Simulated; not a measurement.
# TiNi under changes of volume

One of the cells (13.684 Å³/atom); the others are scaled copies at fixed shape and fractional positions:

```
CELL_PARAMETERS angstrom
2.88370 0.00000 0.00000
0.00000 4.10620 0.00000
-0.64457 0.00000 4.62268
ATOMIC_POSITIONS crystal
Ni 0.03870 0.75000 0.17480
Ni 0.96130 0.25000 0.82520
Ti 0.58870 0.25000 0.28160
Ti 0.41130 0.75000 0.71840
```

| Item | Value |
| --- | --- |
| Program | unnamed code |
| Functional | r2SCAN |
| Potentials or basis | built-in PAW |
| Cutoff | 500 eV (not typed: the program's choice for these potentials) |
| k mesh | 9 × 7 × 6 |
| Occupations | fermi-dirac, width 0.05 eV |
| Spin | collinear spin, ferromagnetic start |
| Starting moments | [1.0, 1.0, 1.0, 1.0] μB |

| volume (Å³/atom) | energy over the lowest point (meV/atom) | pressure (GPa) | largest force (eV/Å) |
| --- | --- | --- | --- |
| 12.863 | ? | ? | ? |
| 13.137 | 3.40 | 3.9 | 0.151 |
| 13.411 | 0.00 | 0.2 | 0.128 |
| 13.684 | 2.71 | -3.2 | 0.159 |
| 13.958 | 10.92 | -6.3 | 0.188 |
| 14.232 | 24.08 | -9.0 | 0.215 |
| 14.505 | 41.66 | -11.5 | 0.239 |

Question: What does the run at 12.863 Å³/atom give?

Answer: Energy over the lowest point 13.61 meV/atom; pressure 8.1 GPa; largest force 0.237 eV/Å.

Worked out: A Birch-Murnaghan fit of order 3 (a polynomial in V^(-2/3)) to the other rows has its minimum at 13.42 Å³/atom with B0 = V·E''(V) = 174 GPa and B' = 4.1 at fixed shape and positions, which overstates the stiffness. It gives 13.58 meV/atom at 12.863 Å³/atom, against the run's 13.61, and -dE/dV = 8.1 GPa, against 8.1.

Energies are extrapolated to zero smearing.

Caveats: the magnetic or orbital state may not be the lowest; the PAW data sets come from PBE, with cores solved anew for the run's functional, which leaves a small shift of forces and pressure; the starting moments weren't kept.

Cost: 7 timed runs behind this (r2SCAN single point; inputs of 4 atoms) needed 63 s to 1.8 min of wall time each (median 84 s), on 2 threads of Arm Neoverse V2. Launch command: `dft run input.yaml --threads 2 --pin off --max-ram 5632MiB --backend cpu --events-out ev --progress --plain --runs-dir out`. The hosts were shared, and the program was a development build.
